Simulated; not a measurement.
# TiRu: the cost of one run

Program: an electronic-structure code. Level of theory: DFT, PBE, PAW with the program's default frozen-core files, scalar-relativistic. These are calculated values, not measurements.

1 further run of the same task is left out (it didn't finish).

**1. The starting structure**

Symmetry: Pm-3m, No. 221, cubic system. The conventional cell has a = 3.067 Å, b = 3.067 Å, c = 3.067 Å, α = 90.00°, β = 90.00°, γ = 90.00°. Ti (site symmetry m-3m) has 8 Ru at 2.66 Å as nearest neighbours. Around Ru (site symmetry m-3m) lie 8 Ti at 2.66 Å.

Structure file:

```
Ti Ru
1.0
     3.06700    0.00000    0.00000
     0.00000    3.06700    0.00000
     0.00000    0.00000    3.06700
Ti Ru
1 1
Direct
  0.50000 0.50000 0.50000
  0.00000 0.00000 0.00000
```

Whether this phase is the stable one at these pressures isn't tested.

Atoms are numbered in the order of the input: Ti1, Ru2.

**2. Atoms relaxed at the given volume, PAW**

Input file input.yaml:

```yaml
crystal:
  lattice:
    - [3.067, 0.0, 0.0]
    - [0.0, 3.067, 0.0]
    - [0.0, 0.0, 3.067]
  atoms:
    - { symbol: Ti, position: [0.5, 0.5, 0.5] }
    - { symbol: Ru, position: [0.0, 0.0, 0.0] }
kpoints:
  mp_grid: { grid: [12, 12, 12] }
scf:
  occupations: { method: fermi_dirac, width: 0.05 }
hamiltonian:
  xc: pbe
  pseudopotentials: { kind: paw }
output:
  forces: true
  stress: true
relax:
  f_tol: 0.01
  max_steps: 30
```

Command:

```
$ dft run input.yaml --threads 1 --pin off --max-ram 2048MiB --backend cpu --events-out ev --progress --plain --runs-dir out
```

Q: Estimate wall time and peak memory on 1 thread of Arm Neoverse V1, shared host.

About 2.7 s, with a peak of 0.34 GiB.
